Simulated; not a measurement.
## Reading a calculation: YAs in the rocksalt structure

**What was measured.** A cell as deposited of cubic YAs (space group Fm-3m), temperature not stated, from the Crystallography Open Database (1963), has a = 5.786 Å and 24.21 Å³/atom.

Level of theory: DFT, PBE, scalar-relativistic, no spin polarisation; plane waves to 420 eV with PAW datasets, Γ-centred 10×10×10 mesh, 0.05 eV Gaussian smearing. The datasets are the program's generated set soft_2.

The start was a prototype's sites filled with these elements; the Crystallography Open Database holds the compound in this structure.

The relaxed structure (symmetry read at 0.01 Å). The structure is cubic, space group Fm-3m (No. 225). Conventional cell: a = 5.826 Å, b = 5.826 Å, c = 5.826 Å, α = 90.00°, β = 90.00°, γ = 90.00°. Around Y (site symmetry m-3m) lie 6 As at 2.91 Å. As (site symmetry m-3m) is surrounded by 6 Y at 2.91 Å. (Shells end 15 % past the nearest neighbour.)

Q: Should it be a metal or an insulator?

A: Formal charges Y³⁺, As³⁻ balance and leave closed shells on every ion, yet the run finds no gap: the anions' valence bands overlap the cations' empty bands by 0.9 eV on the mesh. A better functional would shrink the overlap, but with one this large it would likely leave a semimetal or metal.

Q: How ionic is it?

A: Bader charges against formal ones: Y +1.72 (+3), As −1.72 (−3). The cations give up 57 % of the formal charge; Bader charges stay under formal ones because the anions' density reaches into the cations' basins, the more so the higher the formal charge and the softer the anion.

Q: How stiff is it, in energy terms?

A: B0·V0 = 76.2 GPa × 24.72 Å³ = 11.75 eV/atom sets the scale: near the minimum ΔE ≈ ½ B0 V0 x², with x = V/V0 − 1, and a pressure of 0.8 GPa squeezes the volume by about 1 %. At the ends of the curve: x = −5.5 % predicts 17.7 meV/atom and the run gives 19.4; x = +10.0 % predicts 58.8 meV/atom and the run gives 50.4. The lopsidedness is anharmonic: atoms resist being pushed together more than being pulled apart.

All results together:

| Property | Result |
| --- | --- |
| Volume | 24.72 Å³/atom |
| Band gap | zero (metallic) |
| Density of states at the Fermi level | 0.10 states/(eV·atom) (so small a value isn't resolved on this mesh) |
| Bader charges | Y 1.72; As -1.72 e |
| Formation energy from the elements (0 K, uncorrected) | -1.57 eV/atom |
| Bulk modulus (Birch–Murnaghan) | 76 GPa |
| Pressure derivative B0′ | 3.8 |

**Comparison.** The computed cell (5.826 Å, 24.72 Å³/atom) differs from the database's by +2.1 % in volume, about +0.7 % in length. PBE usually overestimates volumes by a few per cent.

Cost: 8 of the runs behind this (PBE single point; inputs of 2 atoms) took 1 to 7.9 s of wall time each (median 1.1 s), on 2 threads of Arm Neoverse V2. Launch command: `dft run input.yaml --threads 2 --pin off --max-ram 2662MiB --backend cpu --events-out ev --progress --plain --runs-dir out`. The hosts were shared with other jobs. The program was a development build.
